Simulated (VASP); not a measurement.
# LuH2 (Fm-3m) in VASP: a series of runs

One crystal, LuH2, is run at these levels: PBE; tasks: relaxation of cell and atoms.

Program: VASP 6.6.1. These are calculated values, not measurements. Logs are shortened: lines on timing, memory, paths and dates and some standing lists are left out, and cuts for length are marked.

### 1 The crystal as given

It takes space group Fm-3m (No. 225, cubic). The conventional cell has a = 5.033 Å, b = 5.033 Å, c = 5.033 Å, α = 90.00°, β = 90.00°, γ = 90.00°. Lu (site symmetry m-3m) is surrounded by 8 H at 2.18 Å. Around H (site symmetry -43m) lie 4 Lu at 2.18 Å.

### 2 Relaxation of cell and atoms, PBE

INCAR reads:

```
  ALGO = Normal
  EDIFF = 1E-6
  EDIFFG = -0.01
  ENCUT = 600
  GGA = PE
  IBRION = 2
  ISIF = 3
  ISMEAR = 1
  LASPH = True
  LCHARG = False
  LREAL = False
  LWAVE = False
  NELM = 80
  NSW = 90
  PREC = Accurate
  SIGMA = 0.1
```

KPOINTS reads:

```
k-points
0
Gamma
  14 14 14
```

POSCAR reads:

```
LuH2
1.0
    0.0000000000      2.5165000000      2.5165000000
    2.5165000000      0.0000000000      2.5165000000
    2.5165000000      2.5165000000      0.0000000000
Lu H
1 2
Direct
    0.0000000000      0.0000000000      0.0000000000
    0.2500000000      0.2500000000      0.2500000000
    0.7500000000      0.7500000000      0.7500000000
```

Potentials or basis: VASP PAW PBE potentials, release 64 (Lu, H).

Started as:

```sh
$ cat potpaw_PBE.64/Lu/POTCAR potpaw_PBE.64/H/POTCAR > POTCAR
$ mpirun -np 1 vasp_std > vasp.out
```

OUTCAR:

```text
EDIFF = 1E-6
   EDIFFG = -0.01
   ENCUT = 600
   GGA = PE
   IBRION = 2
   ISIF = 3
   ISMEAR = 1
   LASPH = True
   LREAL = False
   NELM = 80
   NSW = 90
   PREC = Accurate

 ion  position               nearest neighbor table
   1  0.000  0.000  0.000-   3 2.18   3 2.18   3 2.18   2 2.18   2 2.18   2 2.18   3 2.18   2 2.18

   2  0.250  0.250  0.250-   1 2.18   1 2.18   1 2.18   1 2.18
   3  0.750  0.750  0.750-   1 2.18   1 2.18   1 2.18   1 2.18

  LATTYP: Found a face centered cubic cell.
 ALAT       =     5.0330000000

  Lattice vectors:

 A1 = (   0.0000000000,   2.5165000000,   2.5165000000)
 A2 = (   2.5165000000,   0.0000000000,   2.5165000000)
 A3 = (   2.5165000000,   2.5165000000,   0.0000000000)

Analysis of symmetry for initial positions (statically):
=====================================================================
 Subroutine PRICEL returns:
 Original cell was already a primitive cell.

 Routine SETGRP: Setting up the symmetry group for a
 face centered cubic supercell.

 Subroutine GETGRP returns: Found 48 space group operations
 (whereof 48 operations were pure point group operations)
 out of a pool of 48 trial point group operations.

The static configuration has the point symmetry O_h .

Analysis of symmetry for dynamics (positions and initial velocities):
=====================================================================
 Subroutine PRICEL returns:
 Original cell was already a primitive cell.

 Routine SETGRP: Setting up the symmetry group for a
 face centered cubic supercell.

 Subroutine GETGRP returns: Found 48 space group operations
 (whereof 48 operations were pure point group operations)
 out of a pool of 48 trial point group operations.

The dynamic configuration has the point symmetry O_h .

 Subroutine INISYM returns: Found 48 space group operations
 (whereof 48 operations are pure point group operations),
 and found     1 'primitive' translations

----------------------------------------------------------------------------------------

                                     Primitive cell

  volume of cell :      31.8728

  direct lattice vectors                    reciprocal lattice vectors
     0.000000000  2.516500000  2.516500000    -0.198688655  0.198688655  0.198688655
     2.516500000  0.000000000  2.516500000     0.198688655 -0.198688655  0.198688655
     2.516500000  2.516500000  0.000000000     0.198688655  0.198688655 -0.198688655

  length of vectors
     3.558868430  3.558868430  3.558868430     0.344138845  0.344138845  0.344138845

  position of ions in fractional coordinates (direct lattice)
     0.000000000  0.000000000  0.000000000
     0.250000000  0.250000000  0.250000000
     0.750000000  0.750000000  0.750000000

  ion indices of the primitive-cell ions
   primitive index   ion index
                 1           1
                 2           2
                 3           3

----------------------------------------------------------------------------------------

 KPOINTS: k-points

Automatic generation of k-mesh.
 Grid dimensions read from file:
 generate k-points for:   14   14   14

 Generating k-lattice:

  Cartesian coordinates                     Fractional coordinates (reciprocal lattice)
    -0.014192047  0.014192047  0.014192047     0.071428571  0.000000000  0.000000000
     0.014192047 -0.014192047  0.014192047     0.000000000  0.071428571  0.000000000
     0.014192047  0.014192047 -0.014192047     0.000000000  0.000000000  0.071428571

  Length of vectors
     0.024581346  0.024581346  0.024581346

  Shift w.r.t. Gamma in fractional coordinates (k-lattice)
     0.000000000  0.000000000  0.000000000

 Subroutine IBZKPT returns following result:
[... 50 lines left out ...]
   LREAL  =      F    real-space projection
   EDIFFG = -.1E-01   stopping-criterion for IOM
   NSW    =     90    number of steps for IOM
   IBRION =      2    ionic relax: 0-MD 1-quasi-New 2-CG
   NFREE  =      1    steps in history (QN), initial steepest desc. (CG)
   ISIF   =      3    stress and relaxation
   ISYM   =      2    0-nonsym 1-usesym 2-fastsym
   POTIM  = 0.5000    time-step for ionic-motion
   TEBEG  =    0.0;   TEEND  =   0.0 temperature during run
   PSTRESS=    0.0 pullay stress
   NELECT =      27.0000    total number of electrons
   NUPDOWN=      -1.0000    fix difference up-down
   EMIN   =  10.00;   EMAX   =-10.00  energy-range for DOS
   EFERMI =   0.00;   METHOD = LEGACY
   ISMEAR =     1;   SIGMA  =   0.10  broadening in eV -4-tet -1-fermi 0-gaus
   EFERMI_NEDOS =   21; number of points for ismear=-14 and -15
   IALGO  =     38    algorithm
   IMIX   =      4    mixing-type and parameters
     AMIX     =   0.40;   BMIX     =  1.00
     AMIX_MAG =   1.60;   BMIX_MAG =  1.00
  volume/ion in A,a.u.               =      10.62        71.70
  Fermi-wavevector in a.u.,A,eV,Ry     =   1.549016  2.927215 32.646494  2.399450
  Thomas-Fermi vector in A             =   2.653883
   LORBIT       =      0    0 simple, 1 ext, 2 COOP (PROOUT), +10 PAW based schemes
   GGA     = PE    functional components
   LHFCALC =     F    Hartree Fock is set to
   AEXX    =    0.0000 exact exchange contribution
   IVDW    =     0    specifies the selected vdW correction
   LEPSILON=     F    determine dielectric tensor
   LRPA    =     F    only Hartree local field effects (RPA)
 conjugate gradient relaxation of ions
 non-spin polarized calculation
 Methfessel and Paxton  Order N= 1 SIGMA  =   0.10
  energy-cutoff  :      600.00
  volume of cell :       31.87
 maximum number of plane-waves:      1090
   NGX = 15   NGY = 15   NGZ = 15

--------------------------------------- Ionic step        1  -------------------------------------------

 number of electron      27.0000002 magnetization

 Free energy of the ion-electron system (eV)
  ---------------------------------------------------
  ext. energy  EPLUGINS =         0.00000000
  ---------------------------------------------------
  free energy    TOTEN  =       -13.25352881 eV

  energy without entropy =      -13.25355964  energy(sigma->0) =      -13.25353908

------------------------ aborting loop because EDIFF is reached ----------------------------------------

  FORCE on cell =-STRESS in cart. coord.  units (eV):
  Direction    XX          YY          ZZ          XY          YZ          ZX
  --------------------------------------------------------------------------------------
  -------------------------------------------------------------------------------------
  Total       -0.0649275     -0.0649275     -0.0649275     -0.0000000     -0.0000000      0.0000000
  in kB       -3.2637615     -3.2637615     -3.2637615     -0.0000000     -0.0000000      0.0000000
  external PRESSURE =      -3.2637615 kB  Pullay stress =       0.0000000 kB

 VOLUME and BASIS-vectors are now :
 -----------------------------------------------------------------------------
  energy-cutoff  :      600.00
  volume of cell :       31.87
      direct lattice vectors                 reciprocal lattice vectors
     0.000000000  2.516500000  2.516500000    -0.198688655  0.198688655  0.198688655
     2.516500000  0.000000000  2.516500000     0.198688655 -0.198688655  0.198688655
     2.516500000  2.516500000  0.000000000     0.198688655  0.198688655 -0.198688655

 POSITION                                       TOTAL-FORCE (eV/Angst)
 -----------------------------------------------------------------------------------
      0.00000      0.00000      0.00000        -0.000000     -0.000000      0.000000
      1.25825      1.25825      1.25825         0.000000      0.000000      0.000000
      3.77475      3.77475      3.77475        -0.000000     -0.000000     -0.000000
 -----------------------------------------------------------------------------------
    total drift:                               -0.000000     -0.000000     -0.000000

  FREE ENERGIE OF THE ION-ELECTRON SYSTEM (eV)
  ---------------------------------------------------
  free  energy   TOTEN  =       -13.2535288060 eV

  energy  without entropy=      -13.2535596405  energy(sigma->0) =      -13.25353908

--------------------------------------- Ionic step        2  -------------------------------------------

 number of electron      27.0000001 magnetization

 Free energy of the ion-electron system (eV)
  ---------------------------------------------------
  ext. energy  EPLUGINS =         0.00000000
  ---------------------------------------------------
  free energy    TOTEN  =       -13.25363108 eV

  energy without entropy =      -13.25366310  energy(sigma->0) =      -13.25364176

 E-fermi :   2.7128     XC(G=0): -11.0532

 val. band max:        2.6635841442   @ k =  -0.3571   0.2143   0.0000
 cond. band min:       2.7357260101   @ k =   0.4286   0.2143   0.0000
 fundamental gap:      0.0721418659
 Fermi energy:         2.7127599053

 k-point     1 :       0.0000    0.0000    0.0000
  band No.  band energies     occupation
      1     -53.4864      2.00000
      2     -24.0003      2.00000
      3     -24.0003      2.00000
      4     -24.0003      2.00000
      5      -6.6275      2.00000
      6      -2.5604      2.00000
[... 457 lines left out ...]
      4     -24.0542      2.00000
      5      -5.0589      2.00000
      6      -2.5721      2.00000
[... 9 lines left out ...]
     16       5.7013      0.00000
     17       7.5538      0.00000

 [... further k-points ...]
[... 5 lines left out ...]
  --------------------------------------------------------------------------------------
  -------------------------------------------------------------------------------------
  Total       -0.0037863     -0.0037863     -0.0037863      0.0000000     -0.0000000      0.0000000
  in kB       -0.1909273     -0.1909273     -0.1909273      0.0000000     -0.0000000      0.0000000
  external PRESSURE =      -0.1909273 kB  Pullay stress =       0.0000000 kB

 VOLUME and BASIS-vectors are now :
 -----------------------------------------------------------------------------
  energy-cutoff  :      600.00
  volume of cell :       31.77
      direct lattice vectors                 reciprocal lattice vectors
    -0.000000000  2.513872544  2.513872544    -0.198896321  0.198896321  0.198896321
     2.513872544 -0.000000000  2.513872544     0.198896321 -0.198896321  0.198896321
     2.513872544  2.513872544  0.000000000     0.198896321  0.198896321 -0.198896321

 POSITION                                       TOTAL-FORCE (eV/Angst)
 -----------------------------------------------------------------------------------
      5.02775      2.51387      2.51387         0.000000      0.000000      0.000000
      1.25694      1.25694      1.25694        -0.000000     -0.000000     -0.000000
      3.77081      3.77081      3.77081         0.000000      0.000000      0.000000
 -----------------------------------------------------------------------------------
    total drift:                                0.000000      0.000000      0.000000

  FREE ENERGIE OF THE ION-ELECTRON SYSTEM (eV)
  ---------------------------------------------------
  free  energy   TOTEN  =       -13.2536310841 eV

  energy  without entropy=      -13.2536631006  energy(sigma->0) =      -13.25364176

 reached required accuracy - stopping structural energy minimisation
```

It took 84 s on 1 thread of Intel Xeon Platinum 8375C at 2.90GHz (Ice Lake), shared host; peak memory 0.23 GiB.

What came out:

```yaml
Free_energy: -13.2536 eV
Relaxed_volume: 10.59 Å³/atom
Relaxed_cell: a = 3.555 Å, b = 3.555 Å, c = 3.555 Å, α = 60.00°, β = 60.00°, γ = 60.00°
Space_group_after_relaxing_to_0.05_Å: Fm-3m (No. 225)
Energy_gained_by_relaxing: 0.0 meV/atom
Ionic_steps: 2
Pressure_after_relaxing: 0.0 GPa
Band_gap_on_the_k_mesh: none (metal or under the smearing width)
```

Step by step:
| step | energy change (eV) | largest force (eV/Å) | pressure (GPa) | volume (Å³) |
| --- | --- | --- | --- | --- |
| 1 | 0.0000 | 0.0000 | -0.33 | 31.87 |
| 2 | -0.0001 | 0.0000 | -0.02 | 31.77 |

Final structure:
```
Lu H
1.0
     0.00000    2.51387    2.51387
     2.51387    0.00000    2.51387
     2.51387    2.51387    0.00000
Lu H
1 2
Cartesian
  5.0277 2.5139 2.5139
  1.2569 1.2569 1.2569
  3.7708 3.7708 3.7708
```

Spin-orbit coupling is left out, which matters for the levels of Lu.

### 3 Relaxation of cell and atoms, PBE

This run uses another cell than the first one, of 10.59 Å³/atom, 0.997 times its volume.

Changes to INCAR since step 2:

```diff
@@ -1,4 +1,4 @@
   ALGO = Normal
-  EDIFF = 1E-6
-  EDIFFG = -0.01
+  EDIFF = 1E-7
+  EDIFFG = -0.005
   ENCUT = 600
```

KPOINTS is that of step 2.

POSCAR reads:

```
LuH2                                    
1.0
   -0.0000000000      2.5138725437      2.5138725437
    2.5138725437     -0.0000000000      2.5138725437
    2.5138725437      2.5138725437      0.0000000000
  Lu              H             
     1     2
Direct
     0.0000000000000000    1.0000000000000000    1.0000000000000000
     0.2500000000000000    0.2500000000000000    0.2500000000000000
     0.7500000000000000    0.7500000000000000    0.7500000000000000
```

Potentials or basis: VASP PAW PBE potentials, release 64 (Lu, H).

Started as:

```sh
$ cat potpaw_PBE.64/Lu/POTCAR potpaw_PBE.64/H/POTCAR > POTCAR
$ mpirun -np 1 vasp_std > vasp.out
```

It took 56 s on 1 thread of Intel Xeon Platinum 8375C at 2.90GHz (Ice Lake), shared host; peak memory 0.23 GiB.

It converged, with:

| Quantity | Value |
| --- | --- |
| Free energy | -13.2536 eV |
| Pressure after relaxing | 0.0 GPa |
| Band gap on the k mesh | none (metal or under the smearing width) |

Final structure:
```yaml
crystal:
  lattice:
    - [0.00000, 2.51387, 2.51387]
    - [2.51387, 0.00000, 2.51387]
    - [2.51387, 2.51387, 0.00000]
  atoms:
    - { symbol: Lu, position: [0.00000, 0.00000, 0.00000] }
    - { symbol: H, position: [0.25000, 0.25000, 0.25000] }
    - { symbol: H, position: [0.75000, 0.75000, 0.75000] }
```

Levels at points of the mesh, in eV from the Fermi level:
```csv
k point,band 10,band 11,band 12,band 13,band 14,band 15,band 16,band 17
"(0.00, 0.00, 0.00)",-4.89,-4.89,-4.89,-0.63,1.41,1.41,1.41,4.23
"(0.50, 0.00, 0.00)",-4.91,-4.91,-4.89,-3.96,1.48,1.48,4.85,5.75
"(0.50, 0.50, 0.00)",-4.93,-4.92,-4.92,-4.04,-2.32,5.95,6.05,6.05
```

Caveat: the relaxation stopped at its first step, so nothing moved. The run has no spin-orbit coupling, so splittings on Lu are missing.
